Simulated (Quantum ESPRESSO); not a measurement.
# Ti2Sn (P6_3/mmc) in Quantum ESPRESSO: notebook, part 2 of 2

Quantum ESPRESSO 7.5.

### Step 3. Single point, LDA, 16.74 Å³/atom

pw.in reads:

```
&CONTROL
  calculation = 'scf'
  prefix = 'pwscf'
  outdir = './tmp'
  pseudo_dir = './pseudo'
  tprnfor = .true.
  tstress = .true.
  disk_io = 'nowf'
/
&SYSTEM
  ibrav = 0
  nat = 6
  ntyp = 2
  ecutwfc = 68
  ecutrho = 544
  nbnd = 50
  occupations = 'smearing'
  smearing = 'fd'
  degauss = 0.00367493
/
&ELECTRONS
  conv_thr = 1.2d-09
  electron_maxstep = 120
  mixing_beta = 0.5
/
ATOMIC_SPECIES
Sn   118.7100 sn_lda_v1.4.uspp.F.UPF
Ti    47.8670 ti_lda_v1.4.uspp.F.UPF
CELL_PARAMETERS angstrom
   4.5580141639    0.0000000000    0.0000000000
  -2.2790070819    3.9473560567    0.0000000000
   0.0000000000    0.0000000000    5.5836408197
ATOMIC_POSITIONS crystal
Sn     0.6666666667    0.3333333333    0.7500000000
Sn     0.3333333333    0.6666666667    0.2500000000
Ti     0.0000000000    0.0000000000    0.5000000000
Ti     0.0000000000    0.0000000000    0.0000000000
Ti     0.6666666667    0.3333333333    0.2500000000
Ti     0.3333333333    0.6666666667    0.7500000000
K_POINTS automatic
6 6 4 0 0 0
```

Potentials or basis: GBRV 1.5 LDA.

Launch:

```console
> OMP_NUM_THREADS=1 mpirun -n 2 pw.x -nk 2 -in pw.in > pw.out
```

It took 2 min on 2 MPI ranks of Arm Neoverse V2, shared host; peak memory 0.78 GiB.

Results (log left out):

```
Free energy : -10815.7620 eV
Pressure    : 3.7 GPa
```

### Step 4. Single point, LDA, 17.10 Å³/atom

pw.in, as its differences from that of step 3:

```diff
@@ -29,5 +29,5 @@
 CELL_PARAMETERS angstrom
-   4.5580141639    0.0000000000    0.0000000000
-  -2.2790070819    3.9473560567    0.0000000000
-   0.0000000000    0.0000000000    5.5836408197
+   4.5901139127    0.0000000000    0.0000000000
+  -2.2950569564    3.9751552547    0.0000000000
+   0.0000000000    0.0000000000    5.6229635295
 ATOMIC_POSITIONS crystal
```

Launch:

```console
> OMP_NUM_THREADS=1 mpirun -n 2 pw.x -nk 2 -in pw.in > pw.out
```

Run time: 2 min. Hardware: 2 MPI ranks of Arm Neoverse V2, shared host; peak memory 0.8 GiB.

The run converged. Its results:

```yaml
Free_energy: -10815.7938 eV
Pressure: 0.7 GPa
```

### Step 5. Single point, LDA, 17.46 Å³/atom

pw.in, as its differences from that of step 4:

```diff
@@ -29,5 +29,5 @@
 CELL_PARAMETERS angstrom
-   4.5901139127    0.0000000000    0.0000000000
-  -2.2950569564    3.9751552547    0.0000000000
-   0.0000000000    0.0000000000    5.6229635295
+   4.6217708711    0.0000000000    0.0000000000
+  -2.3108854356    4.0025709849    0.0000000000
+   0.0000000000    0.0000000000    5.6617438138
 ATOMIC_POSITIONS crystal
```

Launch:

```console
> OMP_NUM_THREADS=1 mpirun -n 2 pw.x -nk 2 -in pw.in > pw.out
```

Wall time 2 min (2 MPI ranks of Arm Neoverse V2, shared host); peak memory 0.8 GiB.

It converged, with:

| Item | Value |
| --- | --- |
| Free energy | -10815.7872 eV |
| Pressure | -2.0 GPa |

### Step 6. Single point, LDA, 17.81 Å³/atom

pw.in, as its differences from that of step 5:

```diff
@@ -29,5 +29,5 @@
 CELL_PARAMETERS angstrom
-   4.6217708711    0.0000000000    0.0000000000
-  -2.3108854356    4.0025709849    0.0000000000
-   0.0000000000    0.0000000000    5.6617438138
+   4.6530000000    0.0000000000    0.0000000000
+  -2.3265000000    4.0296162038    0.0000000000
+   0.0000000000    0.0000000000    5.7000000000
 ATOMIC_POSITIONS crystal
```

Potentials or basis: GBRV 1.5 LDA.

Launch:

```console
> OMP_NUM_THREADS=1 mpirun -n 2 pw.x -nk 2 -in pw.in > pw.out
```

It took 2.1 min on 2 MPI ranks of Arm Neoverse V2, shared host; peak memory 0.84 GiB.

Results (log left out):

- Free energy: -10815.7462 eV
- Pressure: -4.5 GPa

### Step 7. Single point, LDA, 18.17 Å³/atom

pw.in, as its differences from that of step 6:

```diff
@@ -29,5 +29,5 @@
 CELL_PARAMETERS angstrom
-   4.6530000000    0.0000000000    0.0000000000
-  -2.3265000000    4.0296162038    0.0000000000
-   0.0000000000    0.0000000000    5.7000000000
+   4.6838154676    0.0000000000    0.0000000000
+  -2.3419077338    4.0563031816    0.0000000000
+   0.0000000000    0.0000000000    5.7377494445
 ATOMIC_POSITIONS crystal
```

Launch:

```console
> OMP_NUM_THREADS=1 mpirun -n 2 pw.x -nk 2 -in pw.in > pw.out
```

It took 2.3 min on 2 MPI ranks of Arm Neoverse V2, shared host; peak memory 0.84 GiB.

The run converged. Its results:

```
Free energy : -10815.6743 eV
Pressure    : -6.6 GPa
```

### Step 8. Single point, LDA, 18.52 Å³/atom

pw.in, as its differences from that of step 7:

```diff
@@ -29,5 +29,5 @@
 CELL_PARAMETERS angstrom
-   4.6838154676    0.0000000000    0.0000000000
-  -2.3419077338    4.0563031816    0.0000000000
-   0.0000000000    0.0000000000    5.7377494445
+   4.7142307060    0.0000000000    0.0000000000
+  -2.3571153530    4.0826435507    0.0000000000
+   0.0000000000    0.0000000000    5.7750086018
 ATOMIC_POSITIONS crystal
```

Launch:

```console
> OMP_NUM_THREADS=1 mpirun -n 2 pw.x -nk 2 -in pw.in > pw.out
```

Run time: 2.3 min. Hardware: 2 MPI ranks of Arm Neoverse V2, shared host; peak memory 0.86 GiB.

The run converged. Its results:

| Property | Result |
| --- | --- |
| Free energy | -10815.5747 eV |
| Pressure | -8.6 GPa |

### Step 9. Single point, LDA, 18.88 Å³/atom

pw.in, as its differences from that of step 8:

```diff
@@ -29,5 +29,5 @@
 CELL_PARAMETERS angstrom
-   4.7142307060    0.0000000000    0.0000000000
-  -2.3571153530    4.0826435507    0.0000000000
-   0.0000000000    0.0000000000    5.7750086018
+   4.7442584627    0.0000000000    0.0000000000
+  -2.3721292314    4.1086483508    0.0000000000
+   0.0000000000    0.0000000000    5.8117930878
 ATOMIC_POSITIONS crystal
```

Potentials or basis: GBRV 1.5 LDA.

Launch:

```console
> OMP_NUM_THREADS=1 mpirun -n 2 pw.x -nk 2 -in pw.in > pw.out
```

Run time: 2 min. Hardware: 2 MPI ranks of Arm Neoverse V2, shared host; peak memory 0.88 GiB.

Results (log left out):

```yaml
Free_energy: -10815.4505 eV
Pressure: -10.4 GPa
```

### Step 10. Equation of state, LDA

This step only gathers the single runs of the series.

What came out:

```yaml
Equilibrium_volume: 17.21 Å³/atom
Bulk_modulus_at_fixed_shape_and_positions: 134 GPa
Pressure_derivative_of_the_bulk_modulus: 4.3
```

Energy against volume, from the lowest point:
```
volume (Å³/atom)  energy (meV/atom)
          16.744               5.30
          17.100               0.00
          17.456               1.10
          17.812               7.92
          18.169              19.91
          18.525              36.51
          18.881              57.21
```

Caveat: the cell was scaled at fixed shape and fractional positions, which overstates the stiffness of a crystal with free parameters, most of all of layers and chains.
